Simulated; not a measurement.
# GaSb: course of a relaxation

Computed with an electronic-structure code, DFT PBE, scalar-relativistic, plane waves, PAW. Run with 420 eV cutoff, 12×12×6 k-mesh, Gaussian smearing of 0.10 eV, no spin polarisation.

What was changed: relaxed at 2 GPa.

Command:

```bash
dft run input.yaml --threads 1 --pin off --max-ram 2560MiB --backend cpu --events-out ev --progress --plain --runs-dir out
```

Input:

```yaml
crystal:
  lattice:
    - [4.3517614666, 0.0, 0.0]
    - [-2.1758807333, 3.7687359813, 0.0]
    - [0.0, 0.0, 7.1700038719]
  atoms:
    - { symbol: Ga, position: [0.6666666667, 0.3333333333, 0.500353806] }
    - { symbol: Ga, position: [0.3333333333, 0.6666666667, 0.000353806] }
    - { symbol: Sb, position: [0.6666666667, 0.3333333333, 0.874546194] }
    - { symbol: Sb, position: [0.3333333333, 0.6666666667, 0.374546194] }
basis:
  ecutwfc: 420
kpoints:
  mp_grid: { grid: [12, 12, 6] }
hamiltonian:
  xc: pbe
scf:
  occupations: { method: gaussian, width: 0.1 }
output:
  forces: true
  stress: true
  eigenvalues: true
relax:
  adjacent_minimum: "off"
  f_tol: 0.008
  max_steps: 50
  cell: { stress_tol: 0.08, p_target: 2.0 }
```

F is the free energy. Steps run on the plane waves of an earlier cell, but the last one, and at times one on the way, on a freshly chosen basis, so a repeated geometry can differ a little in energy. The relaxation lowers the enthalpy F + PV at the target pressure, so F itself can rise.

Steps:

```json
{"step": "1", "F − F(1) (eV)": "0.0000", "largest force component (eV/Å)": "0.006", "V (Å³/atom)": "29.398", "P (GPa)": "0.90"}
{"step": "2", "F − F(1) (eV)": "0.0422", "largest force component (eV/Å)": "0.014", "V (Å³/atom)": "28.417", "P (GPa)": "2.68"}
{"step": "3", "F − F(1) (eV)": "0.0214", "largest force component (eV/Å)": "0.001", "V (Å³/atom)": "28.782", "P (GPa)": "1.98"}
{"step": "4", "F − F(1) (eV)": "0.0219", "largest force component (eV/Å)": "0.001", "V (Å³/atom)": "28.782", "P (GPa)": "1.98"}
```

Relaxed structure:

```cif
data_structure
_symmetry_space_group_name_H-M 'P 1'
_symmetry_Int_Tables_number 1
_cell_length_a 4.3196
_cell_length_b 4.3196
_cell_length_c 7.1245
_cell_angle_alpha 90.000
_cell_angle_beta 90.000
_cell_angle_gamma 120.000
_cell_volume 115.13
loop_
_atom_site_label
_atom_site_type_symbol
_atom_site_fract_x
_atom_site_fract_y
_atom_site_fract_z
_atom_site_occupancy
Ga1 Ga 0.66667 0.33333 0.50051 1
Ga2 Ga 0.33333 0.66667 0.00051 1
Sb1 Sb 0.66667 0.33333 0.87439 1
Sb2 Sb 0.33333 0.66667 0.37439 1
```

Symmetry: P6_3mc, No. 186, hexagonal system. The conventional cell has a = 4.320 Å, b = 4.320 Å, c = 7.124 Å, α = 90.00°, β = 90.00°, γ = 120.00°. Ga (site symmetry 3m) is surrounded by 4 Sb at 2.65 to 2.66 Å. Sb (site symmetry 3m) has 4 Ga at 2.65 to 2.66 Å as nearest neighbours.

The run converged. The run took 91 s on 1 thread of Intel(R) Xeon(R) Platinum 8488C (Sapphire Rapids), on a shared host, peak memory 0.58 GiB.